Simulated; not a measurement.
# MgTe: stress in a strained cell, part 2 of 2

Aim: deform MgTe (equal xx and yy strain of -1 %) and compute stress, forces and field gradients with LAPW, PAW and all-electron datasets made for the crystal.

DFT PBE; a database cell (COD). «Crystal datasets» are all-electron PAW datasets made for this crystal. Earlier steps stand in the parts before.

## (5) All-electron PAW on datasets made for the crystal

Contents of input.yaml:

```yaml
crystal:
  lattice:
    - [4.4946020006, 0.0, 0.0]
    - [-2.2473010003, 3.8924395124, 0.0]
    - [0.0, 0.0, 7.395]
  atoms:
    - { symbol: Mg, position: [0.3333333333, 0.6666666667, 0.0] }
    - { symbol: Mg, position: [0.6666666667, 0.3333333333, 0.5] }
    - { symbol: Te, position: [0.3333333333, 0.6666666667, 0.37] }
    - { symbol: Te, position: [0.6666666667, 0.3333333333, 0.87] }
kpoints:
  mp_grid: { grid: [9, 9, 5] }
scf:
  occupations: { method: fermi_dirac, width: 0.03 }
hamiltonian:
  xc: pbe
  pseudopotentials: { kind: all_electron, datasets: crystal }
output:
  forces: true
  stress: true
  eigenvalues: true
  efg: { contact_densities: true }
```

Run with:

```console
> dft run input.yaml --threads 1 --pin off --max-ram 6144MiB --backend cpu --events-out ev --progress --plain --runs-dir out
```

Log:

```text
hamiltonian.pseudopotentials.datasets: crystal makes datasets for this crystal and solves the spheres of its atoms anew in each pass: cutoff 220.0 eV, the density's 880.0 eV; for an error of 0.50 meV an atom under PBE, 2.0 meV for the cell; an energy difference from a run of another recipe may be off by several times the error for the cell, under r2SCAN by more, where some 0.1 meV an atom stays at smaller errors; Mg in spheres of 1.360 Å, 10 of its electrons in bands; Te in spheres of 1.376 Å, 16 of its electrons in bands
Te: output.efg is read without spin–orbit coupling, which moves field gradients at and beside such atoms by some per cent and up to a factor of two; PAW files take it under magnetization.noncollinear and magnetization.spin_orbit
Engine: dft
Pseudopotentials: kind: all_electron
Pseudopotential: Mg, paw, valence charge 10, recommended cutoff 220 eV (normal), Koelling and Harmon's equation, gaussian nucleus
Pseudopotential: Te, paw, valence charge 16, recommended cutoff 220 eV (normal), Koelling and Harmon's equation, gaussian nucleus
Functional definition: PBE
  parameter kappa = 0.804
  parameter beta = 0.06672455060314922
  exchange = pbe_x(kappa = kappa, mu = beta*pi^2/3)
  correlation = pbe_c(beta = beta)
Crystal: 4 atoms, lattice volume = 129.375 Å³
Basis set: ecut = 220 eV, 989 PW (Γ), exchange–correlation on 48×48×72 points (8 copies of the dense FFT grid, shifted against one another)
Bands: 32, of which v1, the nominal top of the filled ones, is band 26 counted from 1 (25 counted from 0)
Symmetry: 12 space group operations
Space group: P63mc (ITA 186), of the structure as read, at distance tolerance 5.1e-5 Å
k-points: 36 of 405 (time reversal used)
Non-local potential: Mg, projectors of the file, l = 0: 3, l = 1: 3
Non-local potential: Te, projectors of the file, l = 0: 1, l = 1: 1, l = 2: 2
PAW form: soft (Blöchl's): semilocal exchange-correlation on the pseudo side does not see the compensation charge
PAW one-centre angular grid: Mg, 110 points (default); XC on its mesh's 2011 points in the sphere
PAW one-centre angular grid: Te, 590 points (default); XC on its mesh's 1857 points in the sphere
Initial density: superposition of atomic densities (neutral atoms: chi_scale 0, normalization atom)
Initial wavefunctions: pseudopotential atomic-orbital guess
Functional: x = pbe(κ = 0.804, μ = 0.2195149727645171), c = pbe(β = 0.06672455060314922)
iter 1 solved again at ethr=2.84e-3 eV; its pass at ethr=1.00e-1 eV (dr2=1.47e0 eV) is discarded
SCF iter   1: F=—  HF=-380675.243806 eV  |F-HF|=—  |Δ(HF+E_count)|=         —  Δρ=2.50e-2  dr2=1.43e0  ethr=2.84e-3  ⟨swp⟩=4.3  Hψ=6334  notcnv=0
preconditioner: auto → Resta (q_TF=auto, 2.344 Å⁻¹)  ε∞=3.1  [insulator: Δε(μ)=2.838 eV  Ē_g=9.015 eV  σ=0.030 eV  W_gap=1.00  n_scr=34 (ndim 8)  ℏωp=13.1 eV  f_vac=0.034  D(μ)=0.00/eV (n_scr^D=0)  ε∞_Penn≈3.1]
SCF iter   2: F=—  HF=-380674.975885 eV  |F-HF|=—  |Δ(HF+E_count)|=   2.68e-1  Δρ=1.37e-2  dr2=3.69e-1  ethr=2.76e-3  ⟨swp⟩=3.1  Hψ=2600  notcnv=0  defer=3
iter 3 solved again at ethr=3.91e-5 eV; its pass at ethr=7.09e-4 eV (dr2=2.03e-2 eV) is discarded
SCF iter   3: F=—  HF=-380674.955531 eV  |F-HF|=—  |Δ(HF+E_count)|=   2.04e-2  Δρ=3.73e-3  dr2=1.93e-2  ethr=3.91e-5  ⟨swp⟩=3.9  Hψ=5928  notcnv=0  defer=5
SCF iter   4: F=—  HF=-380674.962424 eV  |F-HF|=—  |Δ(HF+E_count)|=   6.89e-3  Δρ=1.70e-3  dr2=4.08e-3  ethr=3.71e-5  ⟨swp⟩=3.0  Hψ=2353  notcnv=0  defer=8
SCF iter   5: F=—  HF=-380674.966191 eV  |F-HF|=—  |Δ(HF+E_count)|=   3.77e-3  Δρ=2.45e-4  dr2=1.22e-4  ethr=7.85e-6  ⟨swp⟩=3.8  Hψ=2771  notcnv=0  defer=3
SCF iter   6: F=—  HF=-380674.966514 eV  |F-HF|=—  |Δ(HF+E_count)|=   3.23e-4  Δρ=8.23e-5  dr2=1.74e-5  ethr=2.35e-7  ⟨swp⟩=3.1  Hψ=2764  notcnv=0  defer=2
SCF iter   7: F=—  HF=-380674.966548 eV  |F-HF|=—  |Δ(HF+E_count)|=   3.40e-5  Δρ=3.15e-5  dr2=2.09e-6  ethr=3.34e-8  ⟨swp⟩=3.2  Hψ=2608  notcnv=0  defer=4
SCF iter   8: F=—  HF=-380674.966554 eV  |F-HF|=—  |Δ(HF+E_count)|=   5.92e-6  Δρ=1.10e-5  dr2=3.19e-7  ethr=4.01e-9  ⟨swp⟩=3.3  Hψ=2680  notcnv=0  defer=1
SCF iter   9: F=-380674.966554 eV  HF=-380674.966554 eV  |F-HF|=4.39e-8  |Δ(HF+E_count)|=   4.41e-7  Δρ=3.05e-6  dr2=2.60e-8  ethr=6.14e-10  ⟨swp⟩=3.5  Hψ=2693  notcnv=0  defer=1
SCF 1 converged in 9 iterations: F = -380674.966555 eV  dr2 = 2.60e-8
  Residual-converged pass: ⟨swp⟩=3.9  Hψ=3050  notcnv=0  max |occ|·‖R‖ = 6.5e-6 eV (tolerance 6.7e-6 eV)  dr2=2.82e-8  dr2_onsite=6.03e-9  max |Δocc| = 0.0e0
SCF converged after 9 iterations
Free energy (F): -380674.966555 eV
Harris-Foulkes:  -380674.966555 eV  (|F-HF|=4.39e-8)
Internal energy: -380674.966555 eV  (E = F + TS)
E sigma→0 (E₀):  -380674.966555 eV
Past the cutoff: the bands carry plane waves up to 1.75 times it, of which those up to 1.5 times it add -0.000328 eV an atom, each by itself; the spheres take 0.000745 eV an atom off the energy for waves past 1.75 times it
By the cutoff:   a pressure is off by up to 0.008 GPa (1.2 times the spheres' own share and the shells' term, over an atom's volume, and 0.004 GPa: a bound that held against runs at twice the plane waves)
Past the cutoffs: a stress includes 0.0027 GPa for waves and charges beyond them, in addition to the slope of what the spheres take
In the spheres:  the bands' charges fall short by 1.5e-6 e at most (sound up to 1e-3)
Fermi energy:    7.071092 eV
--- Per-component energies (eV) ---
  The terms above E_closure are by the made datasets' own strengths, without shells solved beside the bands.
--- Forces (eV/Å), atoms counted from 1 ---
  atom   1  Mg    -0.00000000    -0.00000000    -0.14687086
  atom   2  Mg    -0.00000000     0.00000000    -0.14687086
  atom   3  Te    -0.00000000    -0.00000000     0.14685056
  atom   4  Te     0.00000000     0.00000000     0.14685056
  max |Σ_I F_I| component: 4.06e-5 eV/Å
--- Stress (GPa, compression-positive) ---
        2.312161      -0.000000       0.000000
        0.000000       2.312161      -0.000000
        0.000000      -0.000000       2.816209
  P = ⅓ Tr σ = 2.4802 GPa (24.802 kbar)
--- PAW observables at the nuclei: V_zz in 10²¹ V/m², potentials from the cell's mean, atoms counted from 1 ---
  atom   1  Mg V_zz =    -0.182998   η = 0.0000   by run symmetry: allowed
            electrostatic potential = -1099.806580 V   contact ρ = 7803.230614 e/Å³
  atom   2  Mg V_zz =    -0.182998   η = 0.0000   by run symmetry: allowed
            electrostatic potential = -1099.806580 V   contact ρ = 7803.230614 e/Å³
  atom   3  Te V_zz =    +1.217041   η = 0.0000   by run symmetry: allowed
            electrostatic potential = -8644.274885 V   contact ρ = 1468538.773712 e/Å³
  atom   4  Te V_zz =    +1.217041   η = 0.0000   by run symmetry: allowed
            electrostatic potential = -8644.274885 V   contact ρ = 1468538.773712 e/Å³
--- Band table (eV; the first three rows and the last of 36) ---
  k-point 0: bands = ["-69.3246", "-69.3246", "-36.0821", "-36.0821", "-36.0821", "-36.0821", "-36.0801", "-36.0800", "-29.4129", "-29.4126", "-29.4082", "-29.4082", "-29.4081", "-29.4081", "-29.3995", "-29.3995", "-29.3992", "-29.3992", "-4.6584", "-4.0093", "2.2649", "5.2513", "5.2513", "5.6156", "5.7428", "5.7428", "8.3559", "8.8743", "11.0976"]
  k-point 1: bands = ["-69.3246", "-69.3246", "-36.0821", "-36.0821", "-36.0821", "-36.0821", "-36.0801", "-36.0800", "-29.4129", "-29.4126", "-29.4082", "-29.4082", "-29.4081", "-29.4081", "-29.3995", "-29.3995", "-29.3992", "-29.3992", "-4.6056", "-4.0831", "2.4949", "5.0547", "5.2938", "5.2938", "5.6908", "5.6908", "8.8764", "8.9736", "11.1123"]
  k-point 2: bands = ["-69.3246", "-69.3246", "-36.0821", "-36.0821", "-36.0821", "-36.0821", "-36.0801", "-36.0800", "-29.4128", "-29.4127", "-29.4082", "-29.4082", "-29.4081", "-29.4081", "-29.3994", "-29.3994", "-29.3993", "-29.3993", "-4.4600", "-4.2619", "3.1323", "4.0512", "5.4091", "5.4091", "5.5604", "5.5604", "9.2315", "9.4016", "11.2305"]
  k-point 35: bands = ["-69.3246", "-69.3246", "-36.0822", "-36.0822", "-36.0822", "-36.0822", "-36.0800", "-36.0800", "-29.4123", "-29.4123", "-29.4084", "-29.4084", "-29.4082", "-29.4081", "-29.3992", "-29.3991", "-29.3991", "-29.3991", "-3.8348", "-3.8348", "2.6914", "2.6914", "3.5378", "3.8414", "4.9286", "4.9286", "9.7467", "9.7467", "10.2761"]
```

It took 16 s on 1 thread of Intel Xeon 6975P-C (Granite Rapids), shared host; peak memory 0.76 GiB.

In short: pressure 2.48 GPa; gap on the k mesh 2.61 eV (an odd mesh misses the zone boundary); largest force 0.147 eV/Å; Vzz Mg1 -0.18 (η = 0.00), Te3 1.22 (η = 0.00) (10²¹ V/m²).

## (6) Side by side

Stress (GPa, compression positive):

```
          method    xx    yy    zz    yz    xz    xy
            LAPW  2.31  2.31  2.82  0.00  0.00  0.00
             PAW  2.31  2.31  2.82  0.00  0.00  0.00
crystal datasets  2.31  2.31  2.82  0.00  0.00  0.00
```

Forces (eV/Å):

```
atom  LAPW x  LAPW y  LAPW z  PAW x  PAW y   PAW z  crystal datasets x  crystal datasets y  crystal datasets z
 Mg1   0.000   0.000  -0.147  0.000  0.000  -0.147               0.000               0.000              -0.147
 Mg2   0.000   0.000  -0.147  0.000  0.000  -0.147               0.000               0.000              -0.147
 Te3   0.000   0.000   0.147  0.000  0.000   0.147               0.000               0.000               0.147
 Te4   0.000   0.000   0.147  0.000  0.000   0.147               0.000               0.000               0.147
```

| method | pressure (GPa) | gap on the k mesh (eV) | largest force (eV/Å) | Vzz Mg1 (10²¹ V/m²) | Vzz Te3 (10²¹ V/m²) | SCF cycles, all passes |
| --- | --- | --- | --- | --- | --- | --- |
| LAPW | 2.48 | 2.61 | 0.147 | – | – | 9 |
| PAW | 2.48 | 2.62 | 0.147 | -0.18 | 1.24 | 6 |
| crystal datasets | 2.48 | 2.61 | 0.147 | -0.18 | 1.22 | 9 |

## (7) Outcome

What follows sums up all 2 parts.

| quantity | value |
| --- | --- |
| pressure | LAPW 2.48, PAW 2.48, crystal datasets 2.48 GPa |
| largest shear or deviatoric stress (LAPW) | 0.34 GPa |

In words: The largest part of the stress beyond the pressure is 0.34 GPa in size, in the zz component; the atoms are carried along and not relaxed. No run of the undeformed cell stands beside it, so the pressure holds what the given cell had before the change. PAW: stress within 0.01 GPa of LAPW, forces within 1 meV/Å. Crystal datasets: stress within 0.01 GPa of LAPW, forces within 1 meV/Å. Spin-orbit coupling is left out, though the cell holds Te; in elements this heavy it can shift bands and gaps by tenths of an eV.

The gaps are Kohn-Sham values of a semilocal functional, not quasiparticle or optical gaps. Such gaps usually fall short of the measured ones; spin-orbit coupling, left out here, narrows gaps with Te, so the two errors partly cancel.
